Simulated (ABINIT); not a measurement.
# CoCN (R3m) in ABINIT: settings compared

The runs below take CoCN through single point, with PBE, PBEsol.

Everything below comes from runs of ABINIT 10.8.3 (patched build). Logs are shortened: lines on timing, memory, paths and dates and some standing lists are left out, and cuts for length are marked. The log counts tension as positive stress, the text compression.

## Step 1: Starting point

Symmetry: R3m, No. 160, trigonal system. The conventional cell has a = 2.804 Å, b = 2.804 Å, c = 10.821 Å, α = 90.00°, β = 90.00°, γ = 120.00°. Co (site symmetry 3m) has 3 N at 1.99 Å and 3 C at 2.00 Å as nearest neighbours. N (site symmetry 3m) is surrounded by 1 C at 1.27 Å. Around C (site symmetry 3m) lie 1 N at 1.27 Å.

The cell comes from a database or a generator and needn't be the stable form of this composition.

## Step 2: Single point, PBE, collinear spin, ferromagnetic start

Input file run.abi:

```
# Pseudopotentials
pp_dirpath "./"
pseudos "Co.GGA_PBE-JTH.xml, N.GGA_PBE-JTH.xml, C.GGA_PBE-JTH.xml"

# Structure
acell 3*1.0
rprim
     2.6493737846     1.5296166678     6.8163135636
    -2.6493737846     1.5296166678     6.8163135636
     0.0000000000    -3.0592333355     6.8163135636
ntypat 3
znucl 27 7 6
natom 3
typat 1 2 3
xcart
     0.0000000000     0.0000000000     0.0271068891
     0.0000000000     0.0000000000     6.0796694263
     0.0000000000     0.0000000000     4.8140717165 Angstrom

# Plane-wave basis
ecut 26.0
pawecutdg 48.0
pawxcdev 0
pawovlp 30

# k points
kptopt 1
ngkpt 11 11 11
nshiftk 1
shiftk 0.0 0.0 0.0

# Exchange and correlation
ixc 11

# Bands and occupations
nband 18
occopt 3
tsmear 0.05 eV

# Spin
nsppol 2
spinat
     0.0000000000     0.0000000000     2.0000000000
     0.0000000000     0.0000000000     0.0000000000
     0.0000000000     0.0000000000     0.0000000000

# SCF cycle
nstep 100
tolvrs 1.0e-9

# Output
iomode 3
prtwf 0
prtden 0
prteig 0
prtebands 0
```

Potentials or basis: JTH PAW PBE v2.0.

Run with:

```
> abinit run.abi > log 2>&1
```

run.abo:

```text
.Version 10.8.3 of ABINIT
 Symmetries : space group R3 m (#160); Bravais hR (rhombohedral)
================================================================================
 Values of the parameters that define the memory need of the present run
     intxc =       0    ionmov =       0      iscf =      17    lmnmax =      18
     lnmax =       6     mgfft =      36  mpssoang =       3    mqgrid =    3001
     natom =       3  nloc_mem =       2    nspden =       2   nspinor =       1
    nsppol =       2      nsym =       6    n1xccc =       1    ntypat =       3
    occopt =       3   xclevel =       2
       mpw =        1063          nfft =       46656          nkpt =         146
 PAW method is used; the additional fine FFT grid is defined by:
   mgfftf=        48    nfftf =    110592
================================================================================
================================================================================

--------------------------------------------------------------------------------
------------- Echo of variables that govern the present computation ------------
--------------------------------------------------------------------------------
 -outvars: echo values of preprocessed input variables --------
            acell      1.0000000000E+00  1.0000000000E+00  1.0000000000E+00 Bohr
              amu      5.89332000E+01  1.40067400E+01  1.20110000E+01
             ecut      2.60000000E+01 Hartree
                       outvar_i_n : Printing only first  50 k-points.
              ixc          11
                       outvar_i_n : Printing only first  50 k-points.
         kptrlatt       11    0    0      0   11    0      0    0   11
          kptrlen      5.82862233E+01
            natom           3
            nband          18
            ngfft          36      36      36
          ngfftdg          48      48      48
             nkpt         146
           nspden           2
           nsppol           2
            nstep         100
             nsym           6
           ntypat           3
                       prtocc : prtvol=0, do not print more k-points.
                       1.000000  1.000000  1.000000  1.000000  1.000000  1.000000
                       1.000000  1.000000  1.000000  1.000000  1.000000  1.000000
                       1.000000  0.000000  0.000000  0.000000  0.000000  0.000000
                       1.000000  1.000000  1.000000  1.000000  1.000000  1.000000
                       1.000000  1.000000  1.000000  1.000000  1.000000  1.000000
                       1.000000  0.000000  0.000000  0.000000  0.000000  0.000000
[... 142 lines left out ...]
                       1.000000  1.000000  1.000000  1.000000  1.000000  1.000000
                       1.000000  0.000000  0.000000  0.000000  0.000000  0.000000
                       prtocc : prtvol=0, do not print more k-points.
           occopt           3
        pawecutdg      4.80000000E+01 Hartree
          pawovlp      3.0000000000E+01
         pawxcdev           0
           prtden           0
        prtebands           0
           prteig           0
            prtwf           0
            rprim      2.6493737846E+00  1.5296166678E+00  6.8163135636E+00
                      -2.6493737846E+00  1.5296166678E+00  6.8163135636E+00
                       0.0000000000E+00 -3.0592333355E+00  6.8163135636E+00
          spgroup         160
           spinat      0.0000000000E+00  0.0000000000E+00  2.0000000000E+00
                       0.0000000000E+00  0.0000000000E+00  0.0000000000E+00
                       0.0000000000E+00  0.0000000000E+00  0.0000000000E+00
           tolvrs      1.00000000E-09
           tsmear      1.83746611E-03 Hartree
            typat      1  2  3
           useylm           1
                       outvars : Printing only first  50 k-points.
           xangst      1.7761798366E-19  1.5007341398E-18  2.7106889100E-02
                      -4.8571467661E-17  2.9598148553E-11  6.0796694263E+00
                       1.0109683944E-16  2.3409432680E-11  4.8140717165E+00
            xcart      3.3564934416E-19  2.8359765120E-18  5.1224596524E-02
                      -9.1786771413E-17  5.5932394600E-11  1.1488910152E+01
                       1.9104533874E-16  4.4237416527E-11  9.0972770947E+00
             xred      2.5050000046E-03  2.5050000046E-03  2.5050000046E-03
                       5.6183400038E-01  5.6183400038E-01  5.6183400038E-01
                       4.4487767030E-01  4.4487767030E-01  4.4487767030E-01
            znucl       27.00000    7.00000    6.00000

================================================================================

 chkinp: Checking input parameters for consistency.

================================================================================
== DATASET  1 ==================================================================

--- !DatasetInfo
[... 130 lines left out ...]
    3  C   1.50737     1.300554     1.300554      2.601108    -0.000001
 ------------------------------------------------------------------------------------------------------------
  Sum:                10.454890    10.454890     20.909780     0.000000
 Total magnetization (from the atomic spheres):                0.000000
 Total magnetization (exact up - dn):                         -0.000000

================================================================================

 ----iterations are completed or convergence reached----

 Mean square residual over all n,k,spin=   50.084E-11; max=  61.596E-08
 reduced coordinates (array xred) for    3 atoms
       0.002505000005      0.002505000005      0.002505000005
       0.561834000376      0.561834000376      0.561834000376
       0.444877670302      0.444877670302      0.444877670302
 rms dE/dt=  4.0990E-04; max dE/dt=  1.0079E-04; dE/dt below (all hartree)
    1      -0.000003685303     -0.000003685303     -0.000003685303
    2      -0.000702770980     -0.000702770980     -0.000702770980
    3       0.000100788303      0.000100788303      0.000100788303

 cartesian coordinates (angstrom) at end:
    1      0.00000000000000     0.00000000000000     0.02710688910000
    2     -0.00000000000000     0.00000000002960     6.07966942630000
    3      0.00000000000000     0.00000000002341     4.81407171650000

 cartesian forces (hartree/bohr) at end:
    1     -0.00000000000000    -0.00000000000000    -0.00002907789110
    2      0.00000000000000     0.00000000000000     0.00007348277755
    3     -0.00000000000000    -0.00000000000000    -0.00004440488644
 frms,max,avg= 3.0215957E-05 7.3482778E-05   0.000E+00  0.000E+00  2.962E-05 h/b

 cartesian forces (eV/Angstrom) at end:
    1     -0.00000000000000    -0.00000000000000    -0.00149524527940
    2      0.00000000000000     0.00000000000000     0.00377863634792
    3     -0.00000000000000    -0.00000000000000    -0.00228339106852
 frms,max,avg= 1.5537670E-03 3.7786363E-03   0.000E+00  0.000E+00  1.523E-03 e/A
 length scales=  1.000000000000  1.000000000000  1.000000000000 bohr
              =  0.529177210544  0.529177210544  0.529177210544 angstroms
 Fermi (or HOMO) energy (hartree) =   0.38549   Average Vxc (hartree)=  -0.45936
 Magnetization (Bohr magneton)=  2.92678326E-08
 Total spin up =  1.30000000E+01   Total spin down =  1.30000000E+01
 Eigenvalues (hartree) for nkpt= 146  k points, SPIN UP:
 kpt#   1, nband= 18, wtk=  0.00075, kpt=  0.0000  0.0000  0.0000 (reduced coord)
  -3.11406   -1.76561   -1.76561   -1.76170   -0.33328    0.04405    0.07189    0.25906
   0.25906    0.30350    0.30350    0.33159    0.33359    0.33359    0.62249    0.62249
   0.75930    0.78593
      occupation numbers for kpt#   1
   1.00000    1.00000    1.00000    1.00000    1.00000    1.00000    1.00000    1.00000
   1.00000    1.00000    1.00000    1.00000    1.00000    1.00000    0.00000    0.00000
   0.00000    0.00000
 prteigrs : prtvol=0 or 1, do not print more k-points.

 Eigenvalues (hartree) for nkpt= 146  k points, SPIN DOWN:
 kpt#   1, nband= 18, wtk=  0.00075, kpt=  0.0000  0.0000  0.0000 (reduced coord)
  -3.11406   -1.76561   -1.76561   -1.76170   -0.33328    0.04405    0.07189    0.25906
   0.25906    0.30350    0.30350    0.33159    0.33359    0.33359    0.62249    0.62249
   0.75930    0.78593
      occupation numbers for kpt#   1
   1.00000    1.00000    1.00000    1.00000    1.00000    1.00000    1.00000    1.00000
   1.00000    1.00000    1.00000    1.00000    1.00000    1.00000    0.00000    0.00000
   0.00000    0.00000
 prteigrs : prtvol=0 or 1, do not print more k-points.

--- !EnergyTerms
iteration_state     : {dtset: 1, }
comment             : Components of total free energy in Hartree
kinetic             :  2.10892104754275E+01
hartree             :  4.70665536642791E+01
xc                  : -7.97818982950112E+00
Ewald energy        : -1.02117815230473E+02
psp_core            :  3.54344837054994E+00
local_psp           : -1.51319794656246E+02
PAW spherical_terms :  2.75721289878468E+01
internal            : -1.62144458218116E+02
'-kT*entropy'       : -2.91162853719169E-04
total_energy        : -1.62144749380970E+02
total_energy_eV     : -4.41218340316337E+03
...

--- !EnergyTermsDC
iteration_state     : {dtset: 1, }
comment             : '"Double-counting" decomposition of free energy'
band_energy         : -1.37494874128876E+01
Ewald energy        : -1.02117815230473E+02
psp_core            :  3.54344837054994E+00
xc_dc               : -4.55575411084807E+01
PAW spherical_terms : -4.26306349298100E+00
internal            : -1.62144458874272E+02
'-kT*entropy'       : -2.91162853719169E-04
total_energy_dc     : -1.62144750037126E+02
total_energy_dc_eV  : -4.41218342101828E+03
...

--- !EnergyTermsWithPAWCore
iteration_state     : {dtset: 1, }
comment             : 'Components of total free energy, including PAW core contributions'
Total energy        : -1.48627397481847E+03
Total energy DC     : -1.48627397547462E+03
Total energy (eV)   : -4.04435751961348E+04
Total energy DC (eV): -4.04435752139897E+04
...

 Cartesian components of stress tensor (hartree/bohr^3)
  sigma(1 1)=  2.62262364E-05  sigma(3 2)= -1.04675680E-13
  sigma(2 2)=  2.62262352E-05  sigma(3 1)=  0.00000000E+00
  sigma(3 3)=  4.92882272E-05  sigma(2 1)=  0.00000000E+00

-Cartesian components of stress tensor (GPa)         [Pressure= -9.9777E-01 GPa]
- sigma(1 1)=  7.71602515E-01  sigma(3 2)= -3.07966483E-09
- sigma(2 2)=  7.71602479E-01  sigma(3 1)=  0.00000000E+00
- sigma(3 3)=  1.45010971E+00  sigma(2 1)=  0.00000000E+00

== END DATASET(S) ==============================================================
================================================================================

 -outvars: echo values of variables after computation  --------
            acell      1.0000000000E+00  1.0000000000E+00  1.0000000000E+00 Bohr
           etotal     -1.6214475004E+02
            fcart     -3.8188897825E-21 -2.3482294710E-21 -2.9077891103E-05
                       6.3639330142E-21  5.2449379520E-21  7.3482777547E-05
                      -2.5450432317E-21 -2.8967084811E-21 -4.4404886443E-05
            rprim      2.6493737846E+00  1.5296166678E+00  6.8163135636E+00
                      -2.6493737846E+00  1.5296166678E+00  6.8163135636E+00
                       0.0000000000E+00 -3.0592333355E+00  6.8163135636E+00
           strten      2.6226236437E-05  2.6226235207E-05  4.9288227194E-05
                      -1.0467568013E-13  0.0000000000E+00  0.0000000000E+00
           xangst      1.7761798366E-19  1.5007341398E-18  2.7106889100E-02
                      -4.8571467661E-17  2.9598148553E-11  6.0796694263E+00
                       1.0109683944E-16  2.3409432680E-11  4.8140717165E+00
             xred      2.5050000046E-03  2.5050000046E-03  2.5050000046E-03
                       5.6183400038E-01  5.6183400038E-01  5.6183400038E-01
                       4.4487767030E-01  4.4487767030E-01  4.4487767030E-01
 Calculation completed.
```

Wall time 8.4 min (1 thread of Arm Neoverse V1, shared host); peak memory 0.28 GiB.

Results:

```
Free energy            : -4412.1834 eV
Pressure               : -1.0 GPa
Largest force          : 0.004 eV/Å
Band gap on the k mesh : none (metal or under the smearing width)
Net moment             : 0.00 μB per cell
```

Forces in eV/Å, atoms in the order of the input:
```
Co   0.000  0.000 -0.001
N    0.000  0.000  0.004
C    0.000  0.000 -0.002
```

Caveat: the starting moments collapsed, and a magnetic state may lie lower; the atomic spheres overlap.

## Step 3: Single point, PBE, collinear spin, ferromagnetic start

Edit run.abi of step 2 so:

```diff
@@ -5,15 +5,4 @@
 # Structure
-acell 3*1.0
-rprim
-     2.6493737846     1.5296166678     6.8163135636
-    -2.6493737846     1.5296166678     6.8163135636
-     0.0000000000    -3.0592333355     6.8163135636
-ntypat 3
-znucl 27 7 6
+structure "poscar:POSCAR"
 natom 3
-typat 1 2 3
-xcart
-     0.0000000000     0.0000000000     0.0271068891
-     0.0000000000     0.0000000000     6.0796694263
-     0.0000000000     0.0000000000     4.8140717165 Angstrom
```

Input file POSCAR:

```
CoCN
1.0
    1.4019882300      0.8094382820      3.6070378002
   -1.4019882300      0.8094382820      3.6070378002
    0.0000000000     -1.6188765640      3.6070378002
Co N C
1 1 1
Direct
    0.0025050000      0.0025050000      0.0025050000  Co
    0.5618340000      0.5618340000      0.5618340000  N
    0.4448776700      0.4448776700      0.4448776700  C
```

Potentials or basis: JTH PAW PBE v2.0.

Run with:

```
> abinit run.abi > log 2>&1
```

It took 7 min on 1 thread of Arm Neoverse V2, shared host; peak memory 0.28 GiB.

It converged, with:

- Free energy: -4412.1834 eV
- Pressure: -1.0 GPa
- Largest force: 0.004 eV/Å
- Band gap on the k mesh: none (metal or under the smearing width)
- Net moment: 0.00 μB per cell

Forces in eV/Å, atoms in the order of the input:
```
Co   0.000  0.000 -0.001
N    0.000  0.000  0.004
C    0.000  0.000 -0.002
```

Stress tensor (GPa, compression positive):
```
-0.77  0.00  0.00
 0.00 -0.77  0.00
 0.00  0.00 -1.45
```

Levels at points of the mesh, in eV from the Fermi level:
Spin up:
```
           k point  band 11  band 12  band 13  band 14  band 15  band 16
(0.00, 0.00, 0.00)    -2.23    -1.47    -1.41    -1.41     6.45     6.45
```
Spin down:
| k point | band 11 | band 12 | band 13 | band 14 | band 15 | band 16 |
| --- | --- | --- | --- | --- | --- | --- |
| (0.00, 0.00, 0.00) | -2.23 | -1.47 | -1.41 | -1.41 | 6.45 | 6.45 |

Caveat: the starting moments collapsed, and a magnetic state may lie lower; the atomic spheres overlap.

## Step 4: Single point, PBEsol, collinear spin, ferromagnetic start

Input file run.abi:

```
pp_dirpath "./"
pseudos "Co.GGA_PBE-JTH.xml, N.GGA_PBE-JTH.xml, C.GGA_PBE-JTH.xml"

acell 3*1.0
rprim
     2.6493737846     1.5296166678     6.8163135636
    -2.6493737846     1.5296166678     6.8163135636
     0.0000000000    -3.0592333355     6.8163135636
ntypat 3
znucl 27 7 6
natom 3
typat 1 2 3
xcart
     0.0000000000     0.0000000000     0.0271068891
     0.0000000000     0.0000000000     6.0796694263
     0.0000000000     0.0000000000     4.8140717165 Angstrom

ecut 26.0
pawecutdg 48.0
pawxcdev 0
pawovlp 30

kptopt 1
ngkpt 11 11 11
nshiftk 1
shiftk 0.0 0.0 0.0

ixc -116133

nband 18
occopt 3
tsmear 0.00183747

nsppol 2
spinat
     0.0000000000     0.0000000000     2.0000000000
     0.0000000000     0.0000000000     0.0000000000
     0.0000000000     0.0000000000     0.0000000000

nstep 100
tolvrs 1.0e-9

iomode 3
prtwf 0
prteig 0
prtebands 0
enunit 2
prtden 1
prtvha 1
prtvclmb 1
prtpot 1
```

Run with:

```
> abinit run.abi > log 2>&1
```

Wall time 5.4 min (1 thread of Intel Xeon 6975P-C (Granite Rapids), shared host); peak memory 0.3 GiB.

The run converged. Its results:

```yaml
Free_energy: -4408.4905 eV
Pressure: -9.6 GPa
Largest_force: 0.269 eV/Å
Band_gap_on_the_k_mesh: none (metal or under the smearing width)
Net_moment: 0.00 μB per cell
```

Forces in eV/Å, atoms in the order of the input:
```
Co   0.000  0.000 -0.075
N    0.000  0.000  0.269
C    0.000  0.000 -0.194
```

Stress tensor (GPa, compression positive):
```
-9.98  0.00  0.00
 0.00 -9.98  0.00
 0.00  0.00 -8.96
```

Levels at points of the mesh, in eV from the Fermi level:
Spin up:
```
           k point  band 10  band 11  band 12  band 13  band 14  band 15  band 16  band 17
(0.00, 0.00, 0.00)    -2.22    -2.22    -1.46    -1.42    -1.42     6.47     6.47    10.03
```
Spin down:
| k point | band 11 | band 12 | band 13 | band 14 | band 15 | band 16 |
| --- | --- | --- | --- | --- | --- | --- |
| (0.00, 0.00, 0.00) | -2.22 | -1.46 | -1.42 | -1.42 | 6.47 | 6.47 |

Caveat: the starting moments collapsed, and a magnetic state may lie lower; the PAW data sets were made with another functional, which shifts forces and pressure a little; the atomic spheres overlap. With open d or f shells a metallic result of PBEsol can be an artefact of self-interaction; +U or a hybrid may open a gap.
